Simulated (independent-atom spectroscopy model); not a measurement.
Simulated without chemical shifts from Dirac-Slater cross sections, dipole angular factors and TPP-2M paths; analyser transmission is flat. The TPP-2M gap parameter is set to 0, which shortens the paths if the solid is an insulator. At this photon energy non-dipole terms are ignored and TPP-2M is extrapolated. Listed are full shells bound by more than 14 eV, with kinetic energy above 150 eV and area above 1 % of the strongest (a doublet is listed only if both partners pass the cuts on binding and kinetic energy, and then whole if its stronger partner passes 1 %); Auger lines and the 2s levels of N, O and F are left out, and shallow levels are bands in real solids. Conditions: photon energy 9251.7 eV, 60° between source and analyser; density 5.264 g/cm³.

Task: Every element of the compound shows at least one peak. Which elements are present, and in what ratio?

```csv
binding energy (eV),relative intensity
58.3,2.9
63.7,1.7
95.6,7.4
97.0,3.2
153.2,4.4
230.9,5.2
368.3,3.1
374.0,2.3
528.2,5.6
537.5,4.1
573.0,16.9
603.8,9.7
719.0,15.8
766.4,24.1
812.7,13.9
940.0,19.6
2472.0,60.9
3351.0,78.5
3524.0,44.3
3806.0,56.2
4132.0,100.0
4380.0,56.2
4698.0,58.2
```

In this model the signal per atom, relative to the largest, is 0.785 for the peak at 3351.0, 1.00 for the peak at 4132.0, 0.304 for the peak at 2472.0.

Result: AgSbS₂. Assignments: 58.3 Ag 4p3/2, 63.7 Ag 4p1/2, 95.6 Sb 4p, 97.0 Ag 4s, 153.2 Sb 4s, 230.9 S 2s, 368.3 Ag 3d5/2, 374.0 Ag 3d3/2, 528.2 Sb 3d5/2, 537.5 Sb 3d3/2, 573.0 Ag 3p3/2, 603.8 Ag 3p1/2, 719.0 Ag 3s, 766.4 Sb 3p3/2, 812.7 Sb 3p1/2, 940.0 Sb 3s, 2472.0 S 1s, 3351.0 Ag 2p3/2, 3524.0 Ag 2p1/2, 3806.0 Ag 2s, 4132.0 Sb 2p3/2, 4380.0 Sb 2p1/2, 4698.0 Sb 2s. Intensity over signal per atom gives Ag 78.5/0.785 ≈ 100, Sb 100.0/1.00 ≈ 100, S 60.9/0.304 ≈ 200, in the ratio 1 : 1 : 2.
